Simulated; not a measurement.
Does relaxation matter for the field gradients of Ba2CaWN4?

Start: a structure deposited in the COD, taken as it stands.

```cif
data_Ba2CaWN4
_symmetry_space_group_name_H-M 'Fddd:1'
_symmetry_Int_Tables_number 70
_cell_length_a 10.8730
_cell_length_b 11.9930
_cell_length_c 17.9370
_cell_angle_alpha 90.000
_cell_angle_beta 90.000
_cell_angle_gamma 90.000
loop_
_atom_site_label
_atom_site_type_symbol
_atom_site_symmetry_multiplicity
_atom_site_Wyckoff_symbol
_atom_site_fract_x
_atom_site_fract_y
_atom_site_fract_z
Ba1 Ba 16 g 0.2500 0.2500 0.1388
Ba5 Ba 16 e 0.6798 0.5000 0.5000
Ca Ca 16 g 0.7500 0.7500 0.9107
W W 16 f 0.2500 0.0076 0.2500
N17 N 32 h 0.7404 0.5830 0.6648
N25 N 32 h 0.6395 0.1507 0.5083
```

One atom of each set is listed; the run and its k-mesh use a cell of 32 atoms with edges of 10.79, 10.49, 8.09 Å.

Computed with an electronic-structure code: DFT, PBE, plane waves and PAW, scalar-relativistic, 420 eV cutoff, Γ-centred 4×4×4 k-points, Fermi–Dirac smearing 0.02 eV.

The largest force at the start is 0.21 eV/Å. Relaxing the ions at fixed cell moves them by 0.015 Å at most (atom 2, Ba) and 0.009 Å rms.

```csv
site,moved (Å),first shell before,first shell after,V_zz before (10²¹ V/m²),η before
Ba1,0.015,8 N at 2.89–3.19 Å,8 N at 2.87–3.20 Å,8.43,0.70
Ba5,0.008,8 N at 2.67–3.25 Å,8 N at 2.66–3.25 Å,12.25,0.26
Ca,0.007,6 N at 2.42–2.80 Å,6 N at 2.42–2.81 Å,3.01,0.82
W,0.000,4 N at 1.88 Å,4 N at 1.88–1.89 Å,-5.91,0.34
N17,0.010,"1 W at 1.88 Å, 1 Ca at 2.42 Å, angle 159°; also 1 Ca at 2.80 Å","1 W at 1.88 Å, 1 Ca at 2.42 Å, angle 159°; also 1 Ca at 2.81 Å",-3.00,0.20
N25,0.007,"1 W at 1.88 Å, 1 Ca at 2.43 Å; also 3 Ba at 2.67–3.00 Å","1 W at 1.89 Å, 1 Ca at 2.43 Å; also 3 Ba at 2.66–3.01 Å",-1.83,0.37
```

**Question.** How do the gradients change?

**Answer.** 

```json
{"site": "Ba1", "V_zz after": "8.74", "η after": "0.72", "change of V_zz": "+0.31"}
{"site": "Ba5", "V_zz after": "12.54", "η after": "0.22", "change of V_zz": "+0.29"}
{"site": "Ca", "V_zz after": "3.11", "η after": "0.73", "change of V_zz": "+0.10"}
{"site": "W", "V_zz after": "-6.23", "η after": "0.46", "change of V_zz": "-0.32"}
{"site": "N17", "V_zz after": "-3.01", "η after": "0.20", "change of V_zz": "-0.01"}
{"site": "N25", "V_zz after": "-1.79", "η after": "0.36", "change of V_zz": "+0.04"}
```

The largest change of V_zz is on W, from -5.91 to -6.23. In per cent, |V_zz| changes by +2 to +4 on Ba, +3 on Ca, +5 on W, -2 to 0 on N (all sites that start above 0.5).

Without spin–orbit coupling the gradients at and beside W can be off by some per cent, at some sites by more.

Of two timed runs behind this (inputs of 32 atoms), the shorter took 4.1 min of wall time and the longer 12 min, on one thread of Intel Xeon Platinum 8488C (Sapphire Rapids). Launch command: `dft run input.yaml --threads 1 --pin off --max-ram 3072MiB --backend cpu --events-out ev --progress --plain --runs-dir out`. The hosts were shared with other jobs. The program was a development build.
